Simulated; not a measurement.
**MgZn₂O₃: what symmetry allows forces and stress to be**

```yaml
crystal:
  lattice:
    - [3.12446, -0.12210, 0.08364]
    - [-1.66797, 2.64480, -0.08364]
    - [0.20419, -0.11789, 7.71093]
  atoms:
    - { symbol: Mg, position: [0.99868, 0.00132, 0.99989] }
    - { symbol: Zn, position: [0.32815, 0.67185, 0.67249] }
    - { symbol: Zn, position: [0.66391, 0.33609, 0.32810] }
    - { symbol: O, position: [0.33286, 0.66714, 0.15789] }
    - { symbol: O, position: [0.67160, 0.32840, 0.83767] }
    - { symbol: O, position: [0.00480, 0.99520, 0.50396] }
```

All numbers below come from an electronic-structure code, DFT PBE, scalar-relativistic, plane waves, PAW.

Plane waves to 420 eV, a k mesh through Γ of 12×12×4 on the computed 6-atom cell and Gaussian smearing (0.02 eV); no spin polarisation.

This distorted cell has space group Cm, with 2 operations.

Question: Without a calculation: in which directions can each atom feel a force?

Answer: A force must be left unchanged by every operation that keeps its atom in place, so it lies in the space that those operations leave fixed. Atoms that the group maps onto each other feel forces of one size.
```tsv
atom	site symmetry	operations at the site	equivalent to atom	allowed force (Cartesian)
Mg1	m	2	1	in the plane normal to (0.50, 0.87, 0.00)
Zn2	m	2	2	in the plane normal to (0.50, 0.87, 0.00)
Zn3	m	2	3	in the plane normal to (0.50, 0.87, 0.00)
O4	m	2	4	in the plane normal to (0.50, 0.87, 0.00)
O5	m	2	5	in the plane normal to (0.50, 0.87, 0.00)
O6	m	2	6	in the plane normal to (0.50, 0.87, 0.00)
```

That leaves 12 independent force components of 18, tied by 2 conditions that the forces sum to zero, so 10 remain. A relaxation in this cell that keeps the symmetry moves the atoms in these directions alone.

Question: And the stress tensor?

Answer: It must be invariant under the point group, which leaves 4 independent components. Linear relations between components hold in this frame.

Question: Do the computed values obey this?

Answer: Yes. Forces (eV/Å):
```
Mg1  0.070 -0.041 -0.208
Zn2  0.026 -0.015 -0.507
Zn3 -0.006  0.004  0.451
O4  -0.159  0.092  0.093
O5   0.024 -0.014  0.457
O6   0.045 -0.026 -0.286
```

Stress (GPa, compression positive, xx yy zz yz xz xy): -4.02 2.02 -8.55 0.09 -0.15 5.23. The program imposes the same operations on density, forces and stress, so this confirms the analysis and is no independent test of the calculation.

Time and hardware: the PBE single point behind this (6 atoms in its input) took 29 s of wall time on one thread (processor not recorded). The program was a development build.
